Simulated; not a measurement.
**What moves the field gradients of NaTeH₆O₆F?**

Cell of run 1: a Materials Project structure (computed, not necessarily an observed phase).

Space group R3:H (No. 146); a = 6.1034, c = 13.4756 Å, γ = 120.00°.

```csv
site,Wyckoff,site symmetry,x,y,z
Na,3a,3.,0.0000,0.0000,0.6238
Te,3a,3.,0.0000,0.0000,0.9972
H3,9b,1,0.4591,0.4795,0.5244
H6,9b,1,0.7803,0.7415,0.4209
O9,9b,1,0.3503,0.4085,0.5849
O12,9b,1,0.6165,0.5702,0.4125
F,3a,3.,0.0000,0.0000,0.4439
```

One atom of each set is listed; the run and its k-mesh use a cell of 15 atoms with edges of 5.71, 5.71, 5.71 Å.

All runs are DFT with the program (plane waves and PAW, scalar-relativistic unless spin–orbit coupling is named, Γ-centred meshes, Fermi–Dirac smearing where given) in this cell.

Run 1: PBE, atoms as given; 420 eV, 4×4×4 k-points, smearing 0.02 eV.
Run 2: r2SCAN, atoms as given; 500 eV, 4×4×4 k-points, smearing 0.02 eV.
Run 3: PBE with spin–orbit coupling, atoms as given; 420 eV, 4×4×4 k-points, smearing 0.02 eV.

```tsv
run	Te V_zz (η)	H6 V_zz (η)	O9 V_zz (η)	O12 V_zz (η)	F V_zz (η)
1	-2.89 (0.00)	2.12 (0.15)	-12.65 (0.91)	-11.76 (0.93)	-4.97 (0.00)
2	?	?	?	?	?
3	-2.91 (0.00)	2.12 (0.15)	-12.67 (0.91)	-11.78 (0.93)	-4.97 (0.00)
```

V_zz in 10²¹ V/m²; 5 of the 7 sets of like atoms are followed.

Task: Estimate the row of run 2.

Result: Te: -2.70 (0.00); H6: 2.02 (0.16); O9: -12.87 (0.91); O12: -12.02 (0.93); F: -4.81 (0.00). It lies nearest to run 3, from whose tensors on these sites it differs by 0.28 at most (largest principal value of the difference, on O12). Taken one at a time, the functional (r2SCAN with its higher cutoff) moves the tensors on these sites by up to 0.29 (largest principal value of the change, on O12), spin–orbit coupling by 0.03 (O9).

In run 2 the atoms aren't at the calculated equilibrium (largest force 0.56 eV/Å).

Cost: 3 timed runs behind this (inputs of 15 atoms) needed 20 s to 2.1 min of wall time each, on one thread of Arm Neoverse V1. Launch command: `dft run input.yaml --threads 1 --pin off --max-ram 2560MiB --backend cpu --events-out ev --progress --plain --runs-dir out`. The hosts were shared, so the times are rough. The program was a development build.
